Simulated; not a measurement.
# Zn3Au: a trial structure relaxed, part 2 of 2

Aim: relax Zn3Au from this start, structure listed in a database for this formula (Pm-3n, No. 223), and see where it ends.

DFT PBE, scalar-relativistic, plane waves, PAW. The steps go on from the part before.

### Step 4. The relaxation

Input file input.yaml:

```yaml
crystal:
  lattice:
    - [7.9728470048, 0.0, 0.0]
    - [0.0, 7.9728470048, 0.0]
    - [0.0, 0.0, 7.9728470048]
  atoms:
    - { symbol: Zn, position: [0.5, 0.1972350491, 0.3382879879] }
    - { symbol: Zn, position: [0.5, 0.8027649509, 0.6617120121] }
    - { symbol: Zn, position: [0.1972350491, 0.3382879879, 0.5] }
    - { symbol: Zn, position: [0.8027649509, 0.3382879879, 0.5] }
    - { symbol: Zn, position: [0.3382879879, 0.5, 0.1972350491] }
    - { symbol: Zn, position: [0.6617120121, 0.5, 0.1972350491] }
    - { symbol: Zn, position: [0.0, 0.8382879879, 0.3027649509] }
    - { symbol: Zn, position: [0.0, 0.1617120121, 0.6972350491] }
    - { symbol: Zn, position: [0.0, 0.1617120121, 0.3027649509] }
    - { symbol: Zn, position: [0.5, 0.1972350491, 0.6617120121] }
    - { symbol: Zn, position: [0.5, 0.8027649509, 0.3382879879] }
    - { symbol: Zn, position: [0.8027649509, 0.6617120121, 0.5] }
    - { symbol: Zn, position: [0.1972350491, 0.6617120121, 0.5] }
    - { symbol: Zn, position: [0.3382879879, 0.5, 0.8027649509] }
    - { symbol: Zn, position: [0.6617120121, 0.5, 0.8027649509] }
    - { symbol: Zn, position: [0.3027649509, 0.0, 0.1617120121] }
    - { symbol: Zn, position: [0.1617120121, 0.3027649509, 0.0] }
    - { symbol: Zn, position: [0.8382879879, 0.6972350491, 0.0] }
    - { symbol: Zn, position: [0.3027649509, 0.0, 0.8382879879] }
    - { symbol: Zn, position: [0.8382879879, 0.3027649509, 0.0] }
    - { symbol: Zn, position: [0.6972350491, 0.0, 0.1617120121] }
    - { symbol: Zn, position: [0.6972350491, 0.0, 0.8382879879] }
    - { symbol: Zn, position: [0.1617120121, 0.6972350491, 0.0] }
    - { symbol: Zn, position: [0.0, 0.8382879879, 0.6972350491] }
    - { symbol: Au, position: [0.5, 0.25, 0.0] }
    - { symbol: Au, position: [0.5, 0.75, 0.0] }
    - { symbol: Au, position: [0.0, 0.5, 0.75] }
    - { symbol: Au, position: [0.0, 0.5, 0.25] }
    - { symbol: Au, position: [0.75, 0.0, 0.5] }
    - { symbol: Au, position: [0.25, 0.0, 0.5] }
    - { symbol: Au, position: [0.5, 0.5, 0.5] }
    - { symbol: Au, position: [0.0, 0.0, 0.0] }
basis:
  ecutwfc: 420
kpoints:
  mp_grid: { grid: [6, 6, 6] }
hamiltonian:
  xc: pbe
scf:
  occupations: { method: gaussian, width: 0.1 }
output:
  forces: true
  stress: true
  eigenvalues: true
relax:
  adjacent_minimum: "off"
  f_tol: 0.01
  max_steps: 80
  cell: { stress_tol: 0.05 }
```

On the command line:

```bash
$ dft run input.yaml --threads 1 --pin off --max-ram 2560MiB --backend cpu --events-out ev --progress --plain --runs-dir out
```

The program printed:

```text
Warning: RAYON_NUM_THREADS=1 ignored (pool sized by the plan → 1); use --threads N
Engine: dft, aarch64-unknown-linux-gnu
Pseudopotentials: kind: paw
Pseudopotential: Zn, paw, valence charge 12, recommended cutoff 420 eV (normal), Zn.paw
Pseudopotential: Au, paw, valence charge 19, recommended cutoff 420 eV (normal), Au.paw
Functional definition: PBE
  parameter kappa = 0.804
  parameter beta = 0.06672455060314922
  exchange = pbe_x(kappa = kappa, mu = beta*pi^2/3)
  correlation = pbe_c(beta = beta)
Crystal: 32 atoms, lattice volume = 506.804 Å³
Basis set: ecut = 420 eV, 9843 PW (Γ), exchange–correlation on 108×108×108 points (8 copies of the dense FFT grid, shifted against one another)
Bands: 264, of which v1, the nominal top of the filled ones, is band 220 counted from 1 (219 counted from 0)
Symmetry: 48 space group operations
Space group: Pm-3n (ITA 223), of the structure as read, at distance tolerance 8.0e-5 Å
k-points: 20 of 216
Non-local potential: Zn, projectors of the file, l = 0: 2, l = 1: 2, l = 2: 3, l = 3: 1
Non-local potential: Au, projectors of the file, l = 0: 3, l = 1: 2, l = 2: 2, l = 3: 1
PAW form: soft (Blöchl's): semilocal exchange-correlation on the pseudo side does not see the compensation charge
PAW one-centre angular grid: Zn, 590 points (default); XC on 64 Gauss nodes
PAW one-centre angular grid: Au, 590 points (default); XC on 64 Gauss nodes
Initial density: superposition of atomic densities (neutral atoms: chi_scale 0, normalization atom), corrected by the library's trained network
Initial wavefunctions: pseudopotential atomic-orbital guess
Functional: x = pbe(κ = 0.804, μ = 0.2195149727645171), c = pbe(β = 0.06672455060314922)
SCF iter   1: F=—  HF=-184856.620899 eV  |F-HF|=—  |Δ(HF+E_count)|=         —  Δρ=2.08e-3  dr2=3.92e-2  ethr=1.77e-3  ⟨swp⟩=6.0  Hψ=21462  notcnv=0  defer=143
preconditioner: auto → Kerker (q_TF=auto, 2.665 Å⁻¹)  [metal: Δε(μ)=0.015 eV  Ē_g=10.629 eV  σ=0.100 eV  W_gap=0.09  n_scr=170 (ndim 8)  ℏωp=32.0 eV  f_vac=0.000  D(μ)=10.40/eV (n_scr^D=56)]
SCF iter   2: F=—  HF=-184856.616808 eV  |F-HF|=—  |Δ(HF+E_count)|=   4.09e-3  Δρ=1.09e-3  dr2=1.09e-2  ethr=8.92e-6  ⟨swp⟩=2.0  Hψ=10009  notcnv=0  defer=206
SCF iter   3: F=—  HF=-184856.616334 eV  |F-HF|=—  |Δ(HF+E_count)|=   4.74e-4  Δρ=4.19e-4  dr2=2.35e-3  ethr=2.48e-6  ⟨swp⟩=2.0  Hψ=5938  notcnv=0  defer=206
SCF iter   4: F=—  HF=-184856.616051 eV  |F-HF|=—  |Δ(HF+E_count)|=   2.83e-4  Δρ=3.06e-4  dr2=4.95e-4  ethr=5.33e-7  ⟨swp⟩=2.0  Hψ=8296  notcnv=0  defer=206
SCF iter   5: F=—  HF=-184856.615823 eV  |F-HF|=—  |Δ(HF+E_count)|=   2.28e-4  Δρ=1.09e-4  dr2=6.02e-5  ethr=1.13e-7  ⟨swp⟩=2.0  Hψ=8322  notcnv=0  defer=206
SCF iter   6: F=—  HF=-184856.616287 eV  |F-HF|=—  |Δ(HF+E_count)|=   4.65e-4  Δρ=2.90e-5  dr2=6.18e-6  ethr=1.37e-8  ⟨swp⟩=2.0  Hψ=8974  notcnv=0  defer=206
SCF iter   7: F=—  HF=-184856.616287 eV  |F-HF|=—  |Δ(HF+E_count)|=   3.20e-7  Δρ=1.19e-5  dr2=9.27e-7  ethr=1.40e-9  ⟨swp⟩=2.5  Hψ=8198  notcnv=0  defer=206
SCF iter   8: F=-184856.616287 eV  HF=-184856.616287 eV  |F-HF|=4.73e-8  |Δ(HF+E_count)|=   5.33e-8  Δρ=3.65e-6  dr2=9.13e-8  ethr=2.27e-11  ⟨swp⟩=10.2  Hψ=31820  notcnv=0
SCF 1 converged in 8 iterations: F = -184856.616287 eV  dr2 = 9.13e-8
relax step   1: F+E_penalty+E_count = -184856.61628703 eV  Δ(F+E_penalty+E_count) = +0.000e0 eV  max|allowed force component| = 9.097e-2 eV/Å  Δτ_max = 0.0000 Å  P = -0.306 GPa  Ω = 506.804 Å³  (8 SCF iters, dr2 threshold 1.00e-7 eV, accepted)
[... 14 lines left out ...]
relax step   2: F+E_penalty+E_count = -184856.65299689 eV  Δ(F+E_penalty+E_count) = -3.671e-2 eV  max|allowed force component| = 6.066e-2 eV/Å  Δτ_max = 0.0172 Å  P = +0.275 GPa  Ω = 503.559 Å³  energy of the carried Pulay correction = +2.108e-3 eV  (7 SCF iters, dr2 threshold 5.17e-7 eV, accepted)
[... 12 lines left out ...]
relax step   3: F+E_penalty+E_count = -184856.66183264 eV  Δ(F+E_penalty+E_count) = -8.836e-3 eV  max|allowed force component| = 2.650e-3 eV/Å  Δτ_max = 0.0137 Å  P = -0.086 GPa  Ω = 505.427 Å³  energy of the carried Pulay correction = +8.928e-4 eV  (8 SCF iters, dr2 threshold 2.30e-7 eV, accepted)
[... 10 lines left out ...]
relax step   4: F+E_penalty+E_count = -184856.66231761 eV  Δ(F+E_penalty+E_count) = -4.850e-4 eV  max|allowed force component| = 1.926e-3 eV/Å  Δτ_max = 0.0007 Å  P = +0.015 GPa  Ω = 504.898 Å³  energy of the carried Pulay correction = +1.236e-3 eV  (6 SCF iters, dr2 threshold 1.83e-8 eV, accepted)
[... 10 lines left out ...]
relax step   5: F+E_penalty+E_count = -184856.66111947 eV  Δ(F+E_penalty+E_count) = +1.198e-3 eV  max|allowed force component| = 1.924e-3 eV/Å  Δτ_max = 0.0000 Å  P = +0.015 GPa  Ω = 504.898 Å³  stress off target by 1.47e-2 GPa  SCF on the basis re-selected at this cell (its energy is not comparable with the rows above)  (6 SCF iters)
basis re-selected at this cell: Δ(F+E_penalty+E_count) = +1.198e-3 eV, ΔP = -0.000 GPa vs the last step (what re-selecting the basis moved, of the pressure what is left beyond the Pulay correction that the steps carried, after the strain that the cell walked since its last selection, with what the two solves' SCF thresholds leave and, on support functions, any second-order correction that the steps lacked; it is no measure of the basis error at this ecutwfc). This SCF's stress stands 1.47e-2 GPa from its target on what of the cell is left free (relax.cell.stress_tol is 5.00e-2 GPa) and its largest allowed force component is 1.92e-3 eV/Å (relax.f_tol is 1.00e-2 eV/Å): within both
SCF converged after 6 iterations
Free energy (F): -184856.661119 eV
Harris-Foulkes:  -184856.661119 eV  (|F-HF|=5.82e-11)
Internal energy: -184856.611736 eV  (E = F + TS)
E sigma→0 (E₀):  -184856.636428 eV
Entropy (-TS):   -0.049384 eV (-1.543 meV/atom)
Fermi energy:    13.655887 eV
--- Per-component energies (eV) ---
  E_band       = -912.482295
  E_kinetic    = 7971.385340
  E_local      = -52615.892648  (includes V_loc(G=0)·N_el)
  E_nonlocal   = 15257.946357
  E_hartree    = 22135.511544
  E_xc         = -5129.223673
  E_vxc        = -3465.834063  (∫ρ·V_xc dr)
  E_paw        = -121468.384147  (= ΣΔE_a)
  E_vpaw       = -12331.112435  (= ΣTr[D̂ρ^β])
  E_aug_tail   = 0.002219  (compensation charges beyond the density's cutoff)
  E_ewald      = -51007.956728
  E_smearing   = -0.049384  (= −TS)
  E_closure    = -0.000000  (closes the sum)
  Σ components = -184856.661119   (vs F -184856.661119, Δ=0.00e0)
--- Forces (eV/Å), atoms counted from 1 ---
  atom   1  Zn    -0.00000000     0.00127929     0.00192442
  atom   2  Zn     0.00000000    -0.00127929    -0.00192442
  atom   3  Zn     0.00127929     0.00192442    -0.00000000
  atom   4  Zn    -0.00127929     0.00192442    -0.00000000
  atom   5  Zn     0.00192442     0.00000000     0.00127929
  atom   6  Zn    -0.00192442     0.00000000     0.00127929
  atom   7  Zn     0.00000000     0.00192442    -0.00127929
  atom   8  Zn    -0.00000000    -0.00192442     0.00127929
  atom   9  Zn     0.00000000    -0.00192442    -0.00127929
  atom  10  Zn    -0.00000000     0.00127929    -0.00192442
  atom  11  Zn     0.00000000    -0.00127929     0.00192442
  atom  12  Zn    -0.00127929    -0.00192442     0.00000000
  atom  13  Zn     0.00127929    -0.00192442     0.00000000
  atom  14  Zn     0.00192442    -0.00000000    -0.00127929
  atom  15  Zn    -0.00192442    -0.00000000    -0.00127929
  atom  16  Zn    -0.00127929     0.00000000    -0.00192442
  atom  17  Zn    -0.00192442    -0.00127929     0.00000000
  atom  18  Zn     0.00192442     0.00127929    -0.00000000
  atom  19  Zn    -0.00127929    -0.00000000     0.00192442
  atom  20  Zn     0.00192442    -0.00127929    -0.00000000
  atom  21  Zn     0.00127929     0.00000000    -0.00192442
  atom  22  Zn     0.00127929    -0.00000000     0.00192442
  atom  23  Zn    -0.00192442     0.00127929     0.00000000
  atom  24  Zn    -0.00000000     0.00192442     0.00127929
  atom  25  Au    -0.00000000     0.00000000    -0.00000000
  atom  26  Au     0.00000000    -0.00000000     0.00000000
  atom  27  Au    -0.00000000     0.00000000    -0.00000000
  atom  28  Au     0.00000000    -0.00000000     0.00000000
  atom  29  Au    -0.00000000    -0.00000000    -0.00000000
  atom  30  Au     0.00000000     0.00000000     0.00000000
  atom  31  Au    -0.00000000     0.00000000     0.00000000
  atom  32  Au    -0.00000000     0.00000000    -0.00000000
  max |Σ_I F_I| component: 3.16e-17 eV/Å
--- Stress (GPa, compression-positive) ---
        0.014743       0.000000      -0.000000
        0.000000       0.014743       0.000000
       -0.000000       0.000000       0.014743
  P = ⅓ Tr σ = 0.0147 GPa (0.147 kbar)
--- Band table (eV; the first three rows and the last of 20) ---
  k-point 0: bands = ["-93.0669", "-93.0669", "-92.7286", "-92.7286", "-92.7286", "-92.7286", "-92.7286", "-92.7286", "-44.4824", "-44.4824", "-44.4824", "-44.4824", "-44.4824", "-44.4824", "-44.1584", "-44.1584", "-44.1584", "-44.1584", "-44.1584", "-44.1584", "-44.1583", "-44.1583", "-44.1583", "-44.1583", "-44.1583", "-44.1583", "-44.0960", "-44.0960", "-44.0959", "-44.0946", "-44.0946", "-44.0946", "3.2614", "4.9313", "5.1524", "5.1524", "5.2873", "5.3277", "5.3277", "5.3277", "5.4456", "5.4456", "5.4560", "5.4560", "5.4560", "5.5983", "5.5995", "5.5995", "5.5995", "5.6354", "5.6354", "5.6397", "5.6397", "5.6397", "5.7425", "5.7425", "5.7425", "5.7512", "5.7512", "5.7512", "5.7765", "5.7911", "5.7911", "5.8053", "5.8053", "5.8053", "5.8483", "5.8483", "5.8483", "5.8789", "5.8789", "5.8789", "5.8990", "5.8998", "5.8998", "5.8998", "5.9009", "5.9009", "5.9009", "5.9312", "5.9312", "5.9351", "6.0117", "6.0117", "6.0117", "6.0193", "6.0193", "6.0193", "6.0297", "6.0297", "6.0911", "6.0911", "6.0911", "6.1350", "6.1350", "6.1543", "6.1612", "6.1612", "6.1612", "6.1622", "6.1622", "6.1622", "6.1931", "6.1931", "6.1931", "6.2087", "6.2249", "6.2249", "6.2249", "6.2647", "6.2647", "6.2647", "6.2721", "6.2721", "6.2721", "6.2913", "6.3024", "6.3024", "6.3024", "6.3275", "6.3275", "6.3490", "6.3490", "6.3490", "6.3874", "6.3874", "6.3874", "6.4241", "6.4241", "6.4695", "6.4695", "6.4927", "6.4927", "6.4927", "6.5120", "6.5120", "6.5120", "6.5686", "6.5686", "6.5686", "6.5688", "6.5688", "6.5688", "6.5941", "6.6043", "6.6043", "6.6043", "6.6388", "6.6476", "6.6476", "6.6476", "6.7280", "6.7280", "6.7280", "6.7542", "6.7542", "6.9262", "6.9262", "6.9262", "7.5449", "7.5449", "7.5449", "7.7341", "7.7341", "7.7341", "7.8616", "7.8616", "8.0046", "8.0395", "8.0395", "8.1076", "8.1076", "8.1076", "8.2612", "8.3822", "8.3822", "8.3822", "8.6730", "8.6730", "8.6730", "8.6782", "8.6782", "8.7614", "8.7614", "8.7614", "8.7743", "8.8876", "8.8876", "8.8876", "9.0187", "9.0187", "9.0187", "9.0279", "9.0279", "9.1159", "9.1159", "9.1159", "9.1250", "9.1250", "9.1809", "9.8154", "9.8154", "9.9100", "9.9100", "9.9100", "9.9670", "9.9670", "9.9670", "10.6269", "10.6269", "10.6269", "12.1046", "12.1046", "12.1046", "12.3038", "12.3038", "12.3038", "12.3772", "13.6685", "13.6685", "13.6685", "13.9981", "15.5630", "15.5630", "16.6558", "16.6558", "16.6558", "16.8963", "16.9361", "16.9361", "16.9361", "17.0884", "17.0884", "17.1508", "17.1508", "17.1508", "17.2750", "17.2750", "17.2750", "17.4316", "17.4316", "17.4316", "17.5566", "17.9998", "17.9998", "17.9998", "18.0130", "18.5499", "18.8293", "18.8293", "19.1102", "19.1102", "19.1102", "19.3858", "19.3858", "19.3858", "19.4155", "19.4155", "19.4155", "19.5264", "19.5264", "19.6877", "20.1448", "20.1448"]
[... 3 lines left out ...]
--- Relaxed structure (4 steps of the walk, 4 accepted, 1 SCFs on fresh bases) ---
  F+E_penalty+E_count = -184856.66111947 eV   max|allowed force component| = 1.924e-3 eV/Å   (the final SCF, on the basis selected at the relaxed cell)
  cell:  # Å, volume = 504.8985 Å³
    - [7.962840496844655, -5.817913373669775e-35, 3.209883240645393e-35]
    - [7.021619588911797e-35, 7.962840496844655, 2.5679065925163143e-34]
    - [9.629649721936178e-35, 2.5679065925163143e-34, 7.962840496844655]
  atoms:
    - { symbol: Zn, position: [0.5000000000000001, 0.20003870097044477, 0.3358649307368531] }
    - { symbol: Zn, position: [0.5000000000000001, 0.7999612990295553, 0.664135069263147] }
    - { symbol: Zn, position: [0.20003870097044477, 0.33586493073685303, 0.5000000000000001] }
    - { symbol: Zn, position: [0.7999612990295553, 0.3358649307368531, 0.5000000000000001] }
    - { symbol: Zn, position: [0.33586493073685303, 0.5000000000000001, 0.20003870097044477] }
    - { symbol: Zn, position: [0.664135069263147, 0.5000000000000001, 0.20003870097044477] }
    - { symbol: Zn, position: [-1.602094814675963e-19, 0.8358649307368533, 0.29996129902955526] }
    - { symbol: Zn, position: [-1.602094814675965e-19, 0.164135069263147, 0.700038700970445] }
    - { symbol: Zn, position: [-1.6020948146759655e-19, 0.164135069263147, 0.29996129902955526] }
    - { symbol: Zn, position: [0.5000000000000001, 0.20003870097044477, 0.664135069263147] }
    - { symbol: Zn, position: [0.5000000000000001, 0.7999612990295553, 0.3358649307368531] }
    - { symbol: Zn, position: [0.7999612990295553, 0.664135069263147, 0.5000000000000001] }
    - { symbol: Zn, position: [0.20003870097044477, 0.664135069263147, 0.5000000000000001] }
    - { symbol: Zn, position: [0.33586493073685303, 0.5000000000000001, 0.7999612990295553] }
    - { symbol: Zn, position: [0.664135069263147, 0.5000000000000001, 0.7999612990295553] }
    - { symbol: Zn, position: [0.29996129902955526, -5.142001925087291e-20, 0.164135069263147] }
    - { symbol: Zn, position: [0.164135069263147, 0.29996129902955526, 1.2748765103522221e-20] }
    - { symbol: Zn, position: [0.8358649307368533, 0.700038700970445, 1.2748765103522221e-20] }
    - { symbol: Zn, position: [0.29996129902955526, -5.142001925087289e-20, 0.8358649307368533] }
    - { symbol: Zn, position: [0.8358649307368533, 0.29996129902955526, 1.2748765103522238e-20] }
    - { symbol: Zn, position: [0.700038700970445, -5.1420019250872773e-20, 0.164135069263147] }
    - { symbol: Zn, position: [0.700038700970445, -5.142001925087278e-20, 0.8358649307368533] }
    - { symbol: Zn, position: [0.164135069263147, 0.700038700970445, 1.2748765103522181e-20] }
    - { symbol: Zn, position: [-1.6020948146759645e-19, 0.8358649307368533, 0.700038700970445] }
    - { symbol: Au, position: [0.5000000000000001, 0.25000000000000006, 1.274876510352223e-20] }
    - { symbol: Au, position: [0.5000000000000001, 0.7500000000000001, 1.274876510352224e-20] }
    - { symbol: Au, position: [-1.602094814675963e-19, 0.5000000000000001, 0.7500000000000001] }
    - { symbol: Au, position: [-1.602094814675963e-19, 0.5000000000000001, 0.25000000000000006] }
    - { symbol: Au, position: [0.7500000000000001, -5.142001925087285e-20, 0.5000000000000001] }
    - { symbol: Au, position: [0.25000000000000006, -5.142001925087301e-20, 0.5000000000000001] }
    - { symbol: Au, position: [0.5000000000000001, 0.5000000000000001, 0.5000000000000001] }
    - { symbol: Au, position: [-1.6020948146759568e-19, -5.142001925087309e-20, 1.2748765103522273e-20] }
```

It took 27 min on 1 thread of Arm Neoverse V1, shared host; peak memory 2.1 GiB.

The steps of the relaxation:

| step | E - E(step 1) (eV/cell) | largest force component (eV/Å) | pressure (GPa) | volume (Å³) |
| --- | --- | --- | --- | --- |
| 1 | 0.0000 | 0.0910 | -0.31 | 506.80 |
| 2 | -0.0367 | 0.0607 | 0.27 | 503.56 |
| 3 | -0.0455 | 0.0027 | -0.09 | 505.43 |
| 4 | -0.0460 | 0.0019 | 0.02 | 504.90 |
| 5 | -0.0448 | 0.0019 | 0.01 | 504.90 |

Step 1 is the start. Step 5 repeats the geometry before it on a plane-wave basis chosen anew for that cell, so its energy need not be comparable with the rows above.

|  | before | after | change |
| --- | --- | --- | --- |
| a (Å) | 7.973 | 7.963 | -0.1 % |
| b (Å) | 7.973 | 7.963 | -0.1 % |
| c (Å) | 7.973 | 7.963 | -0.1 % |
| volume (Å³/atom) | 15.84 | 15.78 | -0.4 % |
| shortest distance (Å) | 2.579 | 2.614 | +1.4 % |
| space group (0.01 Å) | Pm-3n | Pm-3n | same |

The run keeps the 48 symmetry operations of the start, so it could not have lowered the symmetry.

### Step 5. Results

This closing draws on all 2 parts. Changes of volume or cell count from the first structure of part 1.

Formation energies count from the elements, computed with the same settings in runs not shown here.

```
                          quantity                                                                      value
                              cell  a = 7.963 Å, b = 7.963 Å, c = 7.963 Å, α = 90.00°, β = 90.00°, γ = 90.00°
                       space group                                                            Pm-3n (No. 223)
                            volume                                                              15.78 Å³/atom
                   gap on the mesh                                                               none (metal)
formation energy from the elements                                                             -0.166 eV/atom
```

What this shows: The space group stayed Pm-3n, and from the first guess the volume went from 15.18 to 15.78 Å³/atom. With -0.17 eV/atom it lies under the elements, which doesn't yet make it stable against other compounds of them. Spin-orbit coupling is left out for Au.
